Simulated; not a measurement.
**As2O3: ¹⁷O NMR of the central transition**

Cell: a Materials Project structure (computed, not necessarily an observed phase), atoms as given.

Space group Fd-3m:1 (No. 227); a = 11.1472 Å.

```csv
site,Wyckoff,site symmetry,x,y,z
As,32e,.3m,0.3529,0.3529,0.8529
O,48f,2.mm,0.2500,0.4237,0.7500
```

One atom of each set is listed; the run and its k-mesh use a cell of 20 atoms with edges of 7.88, 7.88, 7.88 Å.

The numbers come from a DFT calculation (r2SCAN, plane waves and PAW, scalar-relativistic, 500 eV cutoff, Γ-centred 4×4×4 k-points, Fermi–Dirac smearing 0.02 eV).

¹⁷O has I = 5/2 and Q = -25.58 mb (Pyykkö 2018); at 9.4 T its Larmor frequency is ν₀ = 54.3 MHz. Only the quadrupole interaction is simulated: positions count from each site's isotropic chemical shift, and J coupling is left out, as are shift anisotropy and dipolar coupling, which fast spinning averages.

(1) Give C_Q, η, the quadrupolar product P_Q = |C_Q|(1 + η²/3)^½, the second-order isotropic shift and the breadth of the pattern (fast magic-angle spinning) for each O site.

Results:

(1) 

| site | first shell | C_Q (MHz) | η | P_Q (MHz) | δ_QIS (ppm) | breadth (kHz) |
| --- | --- | --- | --- | --- | --- | --- |
| O | 2 As at 1.80 Å, angle 128° | -7.66 | 0.69 | 8.25 | -139 | 17.3 |

δ_QIS = −(ν_Q²/30ν₀²)[I(I+1) − 3/4](1 + η²/3) × 10⁶ ppm with ν_Q = 3|C_Q|/[2I(2I−1)]; it falls as 1/B₀² in ppm, and the breadth as 1/B₀ in kHz.

The broadest static pattern spans 55 kHz. The table holds for spinning faster than that; slower spinning leaves sidebands.

At O V_zz runs parallel to the line that joins its two neighbours (within 1°).

The run took 41 s of wall time (41 s of CPU time) and 1.7 GiB at its peak, on 1 thread of Intel Xeon Platinum 8375C CPU @ 2.90GHz (Ice Lake) (x86_64; 32 cores open to the job, memory cap 2.5 GiB, no GPU), a shared host with a load of 0.3 a core.
